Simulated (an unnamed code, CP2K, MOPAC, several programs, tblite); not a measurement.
Energy against volume for MgCdTe2 (I-42d) from a database structure, at fixed shape and fractional coordinates, computed by several methods (PBE and r2SCAN, where shown, with plane waves in the unnamed code); the cell shown is that of r2SCAN. With free coordinates or axes held, a curve is too stiff, and on another method's shape its minimum isn't the method's own volume. Space group I-42d (No. 122), tetragonal; conventional cell a = 6.506 Å, c = 13.041 Å, 34.50 Å³ an atom. Mg has 4 Te at 2.80 Å; Cd has 4 Te at 2.84 Å; Te has 2 Mg at 2.80 Å and 2 Cd at 2.84 Å. No spin polarisation and no zero-point or thermal motion. Energies count from each curve's lowest point; fits are third-order Birch-Murnaghan.

```
Mg Cd Te
1.0
    -3.25287    3.25287    6.52039
     3.25287   -3.25287    6.52039
     3.25287    3.25287   -6.52039
Mg Cd Te
2 2 4
Direct
  0.75000 0.25000 0.50000
  0.00000 0.00000 0.00000
  0.25000 0.75000 0.50000
  0.50000 0.50000 0.00000
  0.63107 0.62500 0.50607
  0.11893 0.12500 0.49393
  0.87500 0.36893 0.99393
  0.37500 0.88107 0.00607
```

r2SCAN, on the shape of its own relaxed cell:

| V (Å³/atom) | E (meV/atom) |
| --- | --- |
| 32.427 | 16.79 |
| 33.462 | 3.95 |
| 34.497 | 0.00 |
| 35.532 | 3.61 |
| 36.567 | 13.63 |

V₀ = 34.49 Å³ an atom and B₀ = 39 GPa.

Problem. GFN2-xTB (tblite), on the shape of the cell shown, as a cluster of 64 atoms at the zone centre, gives
```tsv
V (Å³/atom)	E (meV/atom)
30.357	86.54
32.427	22.91
34.497	0.00
36.567	5.29
38.636	30.25
```
What equilibrium volume and bulk modulus follow?

Solution. V₀ = 35.05 Å³ an atom and B₀ = 33 GPa.

Problem. PBE, on the shape of its own relaxed cell, gives
```
V (Å³/atom)  E (meV/atom)
     33.229         15.03
     34.290          3.47
     35.350          0.00
     36.411          3.39
     37.471         12.60
```
What equilibrium volume and bulk modulus follow?

Solution. V₀ = 35.33 Å³ an atom and B₀ = 35 GPa.

PM7 (MOPAC), on the shape of the cell shown, as a cluster of 64 atoms at the zone centre:
```
V (Å³/atom)  E (meV/atom)
     30.357          0.00
     32.427        170.07
     34.497        411.95
     36.567        691.83
     38.636        987.61
```
The lowest point is an end point, so the minimum isn't bracketed.

PBE/DZVP (CP2K), on the shape of the cell shown:
```
V (Å³/atom)  E (meV/atom)
     30.357        122.91
     32.427         36.74
     34.497          6.95
     36.567          0.00
     38.636         13.91
```
The points scatter about a smooth fit, a numerical artefact, so no fit is quoted.

Wall times: PBE single point in the unnamed code (5 runs, 8 atoms), 3.6 to 3.9 s each on 2 threads; r2SCAN single point in the unnamed code (5 runs, 8 atoms), 8.2 to 9.3 s each on 2 threads. They ran on AMD EPYC 9R45 (Zen 5). The hosts were shared with other jobs. The unnamed code was a development build.
